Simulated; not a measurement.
Density of states of a Ti$_{5}$Si$_{3}$ cell (a crystal with Si and Ti atoms exchanged, relaxed), per eV and atom, broadened by Gaussian smearing of width 0.1 eV and averaged over bins of 0.2 eV, from 8 eV under the Fermi level at most up to where the solved bands end.

Theory: DFT PBE, scalar-relativistic, plane waves, PAW.

Plane waves to 420 eV, a k mesh through Γ of 7×4×6 on the computed 16-atom cell and Gaussian smearing (0.10 eV); no spin polarisation.

```
CELL_PARAMETERS angstrom
7.48481 0.21919 -0.21917
-3.54792 6.49526 -0.00149
-0.14879 -0.07731 5.07354
ATOMIC_POSITIONS crystal
Ti 0.32968 0.67040 0.90312
Ti 0.64923 0.32423 0.44463
Ti 0.65762 0.33696 0.94987
Si 0.40276 0.71887 0.40789
Ti 0.24295 0.99839 0.17124
Si 0.37535 0.38996 0.17907
Ti 0.98270 0.19115 0.15641
Ti 0.74274 0.99903 0.68086
Ti 0.74787 0.73968 0.19369
Ti 0.99108 0.77148 0.71731
Si 0.60778 0.00531 0.15594
Si 0.60890 0.60914 0.68811
Ti 0.03088 0.56266 0.26620
Si 0.38439 0.00894 0.69024
Ti 0.24603 0.26473 0.66627
Si 0.97777 0.39329 0.73132
```

```
E − E_F (eV) total Ti 3d Si 3p Ti 4s Si 3s
       -7.95  0.232  0.028  0.024  0.036  0.136
       -7.75  0.390  0.060  0.043  0.041  0.235
       -7.55  0.260  0.046  0.027  0.022  0.158
       -7.35  0.200  0.039  0.023  0.016  0.117
       -7.15  0.093  0.018  0.013  0.006  0.053
       -6.95  0.091  0.018  0.016  0.007  0.047
       -6.75  0.092  0.017  0.018  0.009  0.045
       -6.55  0.133  0.026  0.027  0.013  0.063
       -6.35  0.113  0.018  0.026  0.014  0.051
       -6.15  0.135  0.023  0.030  0.016  0.061
       -5.95  0.054  0.009  0.012  0.006  0.025
       -5.75  0.004  0.001  0.001  0.000  0.002
       -5.55  0.000  0.000  0.000  0.000  0.000
       -5.35  0.047  0.006  0.027  0.010  0.002
       -5.15  0.231  0.033  0.130  0.046  0.009
       -4.95  0.215  0.033  0.122  0.040  0.009
       -4.75  0.286  0.049  0.157  0.050  0.015
       -4.55  0.401  0.073  0.219  0.067  0.022
       -4.35  0.296  0.058  0.160  0.049  0.015
       -4.15  0.364  0.081  0.197  0.055  0.015
       -3.95  0.481  0.115  0.259  0.066  0.021
       -3.75  0.438  0.111  0.236  0.055  0.019
       -3.55  0.410  0.112  0.217  0.049  0.018
       -3.35  0.497  0.155  0.253  0.054  0.019
       -3.15  0.463  0.157  0.229  0.044  0.018
       -2.95  0.475  0.169  0.233  0.042  0.016
       -2.75  0.639  0.242  0.312  0.047  0.018
       -2.55  0.639  0.258  0.309  0.039  0.015
       -2.35  0.619  0.272  0.277  0.037  0.014
       -2.15  0.589  0.286  0.234  0.039  0.012
       -1.95  0.626  0.326  0.220  0.049  0.011
       -1.75  0.659  0.368  0.202  0.056  0.011
       -1.55  0.790  0.477  0.210  0.063  0.010
       -1.35  0.867  0.586  0.167  0.069  0.009
       -1.15  1.035  0.759  0.147  0.072  0.010
       -0.95  1.002  0.775  0.116  0.053  0.009
       -0.75  1.053  0.839  0.102  0.046  0.010
       -0.55  1.108  0.913  0.091  0.035  0.011
       -0.35  1.022  0.863  0.071  0.027  0.009
       -0.15  0.792  0.673  0.050  0.022  0.007
        0.05  0.841  0.722  0.052  0.018  0.007
        0.25  0.924  0.801  0.051  0.018  0.009
```

The columns after the total are the largest Löwdin projections on the valence shells of the potentials, so they needn't add up, and the weight of a shell that a potential lacks goes to other orbitals. The cell has no gap on the mesh.

The relaxation stopped before its thresholds.

Cost: 2 runs of about 12 core-minutes in all (earlier runs that led there not counted), on Intel Xeon Platinum 8259CL (Skylake/Cascade Lake) (shared hosts).